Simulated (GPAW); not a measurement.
## CdTe in GPAW: convergence with smearing width (eV)

CdTe:

```
Te Cd
1.0
     4.63327    0.00000    0.00000
    -2.31663    4.01253    0.00000
     0.00000    0.00000    7.60243
Te Cd
2 2
Direct
  0.66667 0.33333 0.87464
  0.33333 0.66667 0.37464
  0.66667 0.33333 0.50036
  0.33333 0.66667 0.00036
```

Measurements of this composition are mostly on another form, of space group No. 216.

```yaml
Program: GPAW 26.7.0
Task: convergence study
Functional: PBE
Potentials_or_basis: GPAW PAW data sets (gpaw-data 1.2.1)
Cutoff: 600 eV
Basis: pw
k_mesh: 4 × 4 × 2
Occupations: gaussian, width 0.5 eV
Spin: no spin polarisation
```

These are the settings of the first run; the series varies smearing width (eV), with any setting tied to it.

Hardware: 1 thread of Arm Neoverse V2 (shared host).

Problem. The values tried are 0.5, 0.3, 0.2, 0.15, 0.1, 0.05, 0.025, 0.01, loosest first. From which on does the energy stay within 1 meV/atom of the tightest run that finished?

Solution. From 0.3 on.

| smearing width (eV) | energy less the tightest run, at zero smearing (meV/atom) | pressure (GPa) | largest force (eV/Å) | SCF cycles | CPU time (s) | peak memory (GiB) |
| --- | --- | --- | --- | --- | --- | --- |
| 0.5 | 1.00 | 0.76 | 0.022 | 10 | 19 | 0.21 |
| 0.3 | 0.33 | 0.71 | 0.019 | 10 | 19 | 0.2 |
| 0.2 | 0.05 | 0.69 | 0.019 | 10 | 20 | 0.21 |
| 0.15 | 0.00 | 0.69 | 0.018 | 10 | 19 | 0.21 |
| 0.1 | 0.00 | 0.69 | 0.018 | 10 | 19 | 0.21 |
| 0.05 | 0.00 | 0.69 | 0.018 | 10 | 19 | 0.21 |
| 0.025 | 0.00 | 0.69 | 0.018 | 10 | 19 | 0.21 |
| 0.01 | 0.00 | 0.69 | 0.018 | 10 | 19 | 0.21 |

Against the tightest run, the pressure stays within 0.1 GPa from 0.5 on; the largest force stays within 0.005 eV/Å from 0.5 on. The tightest run that finished is the yardstick and may itself not be fully converged.

Caveat, for the tightest run too: the k mesh is coarse.
